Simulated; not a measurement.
The cell is COD entry 1510818, as deposited and not checked against the literature; nothing was relaxed.

B₂Ru: DFT, PBE, all-electron PAW with datasets made for the crystal, scalar-relativistic.

Command: `dft run input.yaml --threads 2 --pin off --max-ram 6144MiB --backend cpu --events-out ev --progress --plain --runs-dir out` The run took about 19 s on 2 threads of a shared machine.

```yaml
crystal:
  lattice:
    - [2.865, 0.0, 0.0]
    - [0.0, 4.645, 0.0]
    - [0.0, 0.0, 4.045]
  atoms:
    - { symbol: B, position: [0.0, 0.809, 0.361] }
    - { symbol: B, position: [0.0, 0.191, 0.361] }
    - { symbol: B, position: [0.5, 0.309, 0.639] }
    - { symbol: B, position: [0.5, 0.691, 0.639] }
    - { symbol: Ru, position: [0.0, 0.0, 0.8492] }
    - { symbol: Ru, position: [0.5, 0.5, 0.1508] }
kpoints:
  mp_grid: { grid: [10, 6, 7] }
  band_path:
    path:
      - [0.0, 0.0, 0.0]
      - [0.5, 0.0, 0.0]
      - [0.5, 0.5, 0.0]
      - [0.0, 0.5, 0.0]
      - [0.0, 0.0, 0.0]
      - [0.0, 0.0, 0.5]
      - [0.5, 0.0, 0.5]
      - [0.5, 0.5, 0.5]
      - [0.0, 0.5, 0.5]
    npoints: 8
scf:
  occupations: { method: fermi_dirac, width: 0.03 }
hamiltonian:
  xc: pbe
  pseudopotentials: { kind: all_electron, datasets: crystal }
output:
  forces: true
  stress: true
  eigenvalues: true
  efg: { contact_densities: true }
```

Output:

```
hamiltonian.pseudopotentials.datasets: crystal makes datasets for this crystal and solves the spheres of its atoms anew in each pass: cutoff 380.0 eV, the density's 1520.0 eV; for an error of 0.50 meV an atom under PBE, 3.0 meV for the cell; an energy difference from a run of another recipe may be off by several times the error for the cell, under r2SCAN by more, where some 0.1 meV an atom stays at smaller errors; B in spheres of 0.820 Å, 3 of its electrons in bands; Ru in spheres of 1.339 Å, 8 of its electrons in bands, 8 on its site; only band paths and densities of states list, in semicore columns, the levels of the semicore shells that are solved separately: 4s of Ru, 4p of Ru
Ru: output.efg is read without spin–orbit coupling, which moves field gradients at and beside such atoms by some per cent and up to a factor of two; PAW files take it under magnetization.noncollinear and magnetization.spin_orbit
Engine: dft
Pseudopotentials: kind: all_electron
Pseudopotential: B, paw, valence charge 3, recommended cutoff 380 eV (normal), Koelling and Harmon's equation, gaussian nucleus
Pseudopotential: Ru, paw, valence charge 16, recommended cutoff 380 eV (normal), Koelling and Harmon's equation, gaussian nucleus
Functional definition: PBE
  parameter kappa = 0.804
  parameter beta = 0.06672455060314922
  exchange = pbe_x(kappa = kappa, mu = beta*pi^2/3)
  correlation = pbe_c(beta = beta)
Crystal: 6 atoms, lattice volume = 53.831 Å³
Basis set: ecut = 380 eV, 923 PW (Γ), exchange–correlation on 40×60×54 points (8 copies of the dense FFT grid, shifted against one another)
Bands: 20, of which v1, the nominal top of the filled ones, is band 14 counted from 1 (13 counted from 0)
Symmetry: 8 space group operations
Space group: Pmmn (ITA 59), of the structure as read, at distance tolerance 3.8e-5 Å
k-points: 96 of 420
Non-local potential: B, projectors of the file, l = 0: 1, l = 1: 1
Non-local potential: Ru, projectors of the file, l = 0: 1, l = 1: 1, l = 2: 2
PAW form: soft (Blöchl's): semilocal exchange-correlation on the pseudo side does not see the compensation charge
PAW one-centre angular grid: B, 110 points (default); XC on its mesh's 1911 points in the sphere
PAW one-centre angular grid: Ru, 590 points (default); XC on its mesh's 1871 points in the sphere
Initial density: superposition of atomic densities (neutral atoms: chi_scale 0, normalization atom)
Initial wavefunctions: pseudopotential atomic-orbital guess
Functional: x = pbe(κ = 0.804, μ = 0.2195149727645171), c = pbe(β = 0.06672455060314922)
iter 1 solved again at ethr=1.00e-1 eV; its pass at ethr=1.00e-1 eV (dr2=3.32e1 eV) is discarded
SCF iter   1: F=—  HF=-249302.950449 eV  |F-HF|=—  |Δ(HF+E_count)|=         —  Δρ=2.05e-1  dr2=3.54e1  ethr=1.00e-1  ⟨swp⟩=2.0  Hψ=11276  notcnv=0
preconditioner: auto → Kerker (q_TF=auto, 2.447 Å⁻¹)  [metal: Δε(μ)=0.007 eV  Ē_g=8.873 eV  σ=0.030 eV  W_gap=0.06  n_scr=10 (ndim 8)  ℏωp=26.8 eV  f_vac=0.000  D(μ)=2.54/eV (n_scr^D=20)]
iter 2 solved again at ethr=5.56e-3 eV; its pass at ethr=1.00e-1 eV (dr2=1.56e0 eV) is discarded
SCF iter   2: F=—  HF=-249297.046706 eV  |F-HF|=—  |Δ(HF+E_count)|=    5.90e0  Δρ=4.13e-2  dr2=1.10e0  ethr=5.56e-3  ⟨swp⟩=4.0  Hψ=8860  notcnv=0  defer=30
eigensolver tolerance schedule: the retry pair's looser diagonalisation over-reported the residual by 0.41 of it (diagonalisation noise at 0.45 of the residual, at the tolerance the schedule requests for it); recorded, not acted on — ethr = c·dr2/N_el stays at c = 1.0e-1
SCF iter   3: F=—  HF=-249296.887263 eV  |F-HF|=—  |Δ(HF+E_count)|=   1.59e-1  Δρ=1.97e-2  dr2=1.93e-1  ethr=3.94e-3  ⟨swp⟩=3.3  Hψ=4146  notcnv=1  defer=22
SCF iter   4: F=—  HF=-249296.845576 eV  |F-HF|=—  |Δ(HF+E_count)|=   4.17e-2  Δρ=6.17e-3  dr2=1.63e-2  ethr=6.90e-4  ⟨swp⟩=3.1  Hψ=5144  notcnv=0  defer=4
SCF iter   5: F=—  HF=-249296.846237 eV  |F-HF|=—  |Δ(HF+E_count)|=   6.61e-4  Δρ=3.16e-3  dr2=6.97e-3  ethr=5.83e-5  ⟨swp⟩=3.2  Hψ=5138  notcnv=0  defer=12
SCF iter   6: F=—  HF=-249296.848138 eV  |F-HF|=—  |Δ(HF+E_count)|=   1.90e-3  Δρ=6.63e-4  dr2=3.01e-4  ethr=2.49e-5  ⟨swp⟩=2.1  Hψ=3713  notcnv=0  defer=1
SCF iter   7: F=—  HF=-249296.848160 eV  |F-HF|=—  |Δ(HF+E_count)|=   2.21e-5  Δρ=2.84e-4  dr2=4.96e-5  ethr=1.08e-6  ⟨swp⟩=3.0  Hψ=5080  notcnv=0  defer=1
SCF iter   8: F=—  HF=-249296.848157 eV  |F-HF|=—  |Δ(HF+E_count)|=   2.75e-6  Δρ=7.46e-5  dr2=3.31e-6  ethr=1.77e-7  ⟨swp⟩=2.0  Hψ=3288  notcnv=0  defer=2
SCF iter   9: F=—  HF=-249296.848159 eV  |F-HF|=—  |Δ(HF+E_count)|=   1.04e-6  Δρ=2.35e-5  dr2=5.64e-7  ethr=1.18e-8  ⟨swp⟩=3.0  Hψ=4221  notcnv=0  defer=2
SCF iter  10: F=-249296.848158 eV  HF=-249296.848158 eV  |F-HF|=4.80e-8  |Δ(HF+E_count)|=   5.77e-8  Δρ=9.88e-6  dr2=5.70e-8  ethr=2.01e-9  ⟨swp⟩=2.6  Hψ=3375  notcnv=0  defer=1
SCF 1 converged in 10 iterations: F = -249296.848155 eV  dr2 = 5.70e-8
  Residual-converged pass: ⟨swp⟩=4.0  Hψ=5547  notcnv=0  max |occ|·‖R‖ = 6.5e-6 eV (tolerance 6.7e-6 eV)  dr2=6.40e-8  dr2_onsite=2.43e-8  max |Δocc| = 3.6e-9
  greatest PAW one-centre occupation: 0.679 electrons in one spin orbital (limit 2), on the Ru atom at site 5 (counted from 0), in its partial waves of l = 2
NSCF: frozen V_eff on 65 k-points
SCF converged after 10 iterations
Free energy (F): -249296.848155 eV
Harris-Foulkes:  -249296.848156 eV  (|F-HF|=4.80e-8)
Internal energy: -249296.844428 eV  (E = F + TS)
E sigma→0 (E₀):  -249296.846292 eV
Entropy (-TS):   -0.003727 eV (-0.621 meV/atom)
Past the cutoff: the bands carry plane waves up to 1.75 times it, of which those up to 1.5 times it add -0.000258 eV an atom, each by itself; the spheres take 0.000151 eV an atom off the energy for waves past 1.75 times it
By the cutoff:   a pressure is off by up to 0.008 GPa (1.2 times the spheres' own share and the shells' term, over an atom's volume, and 0.004 GPa: a bound that held against runs at twice the plane waves)
Past the cutoffs: a stress includes 0.0012 GPa for waves and charges beyond them, in addition to the slope of what the spheres take
In the spheres:  the bands' charges fall short by 1.3e-6 e at most (sound up to 1e-3), those of shells solved beside the bands by 2.9e-7 e (sound up to 5e-4)
Fermi energy:    18.955764 eV
--- Per-component energies (eV) ---
  The terms above E_closure are by the made datasets' own strengths, without shells solved beside the bands.
--- Forces (eV/Å), atoms counted from 1 ---
  atom   1  B      0.00000000    -0.39926648     0.18927594
  atom   2  B     -0.00000000     0.39926648     0.18927594
  atom   3  B     -0.00000000    -0.39926648    -0.18927594
  atom   4  B      0.00000000     0.39926648    -0.18927594
  atom   5  Ru     0.00000000     0.00000000    -0.27831518
  atom   6  Ru     0.00000000     0.00000000     0.27831518
  max |Σ_I F_I| component: 8.67e-19 eV/Å
--- Stress (GPa, compression-positive) ---
        0.236126       0.000000       0.000000
        0.000000       2.957610       0.000000
        0.000000       0.000000       2.249562
  P = ⅓ Tr σ = 1.8144 GPa (18.144 kbar)
  It holds what live shells' own plane waves past their cutoff add
--- PAW observables at the nuclei: V_zz in 10²¹ V/m², potentials from the cell's mean, atoms counted from 1 ---
  atom   1  B  V_zz =    +0.671430   η = 0.7687   by run symmetry: allowed
            electrostatic potential = -333.912570 V   contact ρ = 486.639942 e/Å³
  atom   2  B  V_zz =    +0.671430   η = 0.7687   by run symmetry: allowed
            electrostatic potential = -333.912570 V   contact ρ = 486.639942 e/Å³
  atom   3  B  V_zz =    +0.671430   η = 0.7687   by run symmetry: allowed
            electrostatic potential = -333.912570 V   contact ρ = 486.639942 e/Å³
  atom   4  B  V_zz =    +0.671430   η = 0.7687   by run symmetry: allowed
            electrostatic potential = -333.912570 V   contact ρ = 486.639942 e/Å³
  atom   5  Ru V_zz =    +2.381200   η = 0.3338   by run symmetry: allowed
            electrostatic potential = -6798.383170 V   contact ρ = 719519.466495 e/Å³
  atom   6  Ru V_zz =    +2.381200   η = 0.3338   by run symmetry: allowed
            electrostatic potential = -6798.383170 V   contact ρ = 719519.466495 e/Å³
--- Band table (eV; the first three rows and the last of 96) ---
  k-point 0: bands = ["4.9874", "8.9892", "10.0872", "12.2968", "12.6553", "13.7686", "14.5257", "14.9643", "15.0991", "15.8332", "15.9343", "16.7350", "17.1968", "17.8522", "18.9455", "20.7073", "22.7929", "23.2527"]
  k-point 1: bands = ["5.1560", "9.1589", "9.9335", "11.9708", "12.7349", "14.1735", "14.5330", "14.6177", "15.2030", "15.5225", "15.7621", "16.8475", "17.2405", "17.6903", "19.3957", "20.3573", "22.8510", "22.9747"]
  k-point 2: bands = ["5.6058", "9.4642", "9.6509", "11.3780", "12.8169", "14.2246", "14.5452", "15.0444", "15.1650", "15.2101", "15.4986", "16.8714", "17.1860", "17.2663", "19.3085", "20.4836", "21.4107", "23.2045"]
  k-point 95: bands = ["9.7215", "9.7215", "9.9265", "9.9265", "12.4096", "12.4096", "14.8556", "14.8556", "15.0835", "15.0835", "16.2419", "16.2419", "16.4342", "16.4342", "19.8967", "19.8967", "20.2070", "20.2070"]
```
